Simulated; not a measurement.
Runs of the program on TiSi. It takes space group Cmmm (No. 65, orthorhombic). The conventional cell has a = 3.632 Å, b = 4.235 Å, c = 3.804 Å, α = 90.00°, β = 90.00°, γ = 90.00°. Around Ti (site symmetry mmm) lie 8 Si at 2.63 to 2.85 Å and 4 Ti at 2.79 Å. Si (site symmetry mmm) has 8 Ti at 2.63 to 2.85 Å and 4 Si at 2.79 Å as nearest neighbours. The cell comes from a database or a generator and needn't be the stable form of this composition.

```csv
task,level,cutoff (eV),smearing,pressure (GPa),V0 of scaled cells (Å³/atom),B0 (GPa)
equation of state,PBEsol,-,fermi-dirac 0.05 eV,-,14.18,147
single point,PBEsol,239,gaussian 0.02 eV,(a),-,-
band structure,LDA,239,fermi-dirac 0.05 eV,(b),-,-
equation of state,LDA,-,fermi-dirac 0.05 eV,-,13.82,154
equation of state,r2SCAN,-,fermi-dirac 0.05 eV,-,14.44,143
band structure,PBEsol,239,fermi-dirac 0.05 eV,-4.3,-,-
```

Alike in all rows: potentials or basis all-electron LAPW, scalar-relativistic; no spin polarisation; cell as given; k mesh 10 × 10 × 7; basis error allowed 0.001 eV/atom.

Question: Fill in the values left out.

Answer: (a) -4.4; (b) -7.8.

Caveats: the cell was scaled at fixed shape and fractional positions, which overstates the stiffness of a crystal with free parameters, most of all of layers and chains (some runs).

Not every run made on this cell is shown here.

Wall time of the runs with 2 atoms in the input: PBEsol band structure, 12 s; LDA band structure, 12 s; PBEsol single point, 17 s; LDA equation of state, 76 s; PBEsol equation of state, 81 s; r2SCAN equation of state, 1.8 min. They ran on one thread of Arm Neoverse V1 or Intel Xeon Platinum 8488C (Sapphire Rapids). This isn't a like-for-like benchmark. The hosts were shared with other jobs. The program was a development build.
